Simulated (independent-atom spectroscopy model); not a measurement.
**Microprobe k-ratios of Nb₂CS₂**

Material: Nb₂CS₂, density 5.5 g/cm³ (from a cell in the Crystallography Open Database). k-ratios are calculated against notional pure-element standards by Monte Carlo with 8000 tracks; absorption is included, secondary fluorescence is not, and H to Be give no line. Absorption of lines under 1 keV comes from tables that are poor there, so their k-ratios are uncertain by tens of per cent; lines near an edge of the matrix are ill-defined too.

Beam 15 keV at normal incidence, take-off angle 40°.

```
 line  mass share (%)  k-ratio  k / mass fraction  escaping fraction  mean depth (nm)
Nb Lα            70.9    0.678               0.96               0.86              300
 C Kα             4.6  0.00616               0.13               0.05              340
 S Kα            24.5    0.257               1.05               0.88              300
```

Run: 0.87 s of CPU time on 1 thread of Intel(R) Xeon(R) Processor @ 2.60GHz (shared host), peak memory 0.87 GiB. The time includes the standards where they had not yet been cached.
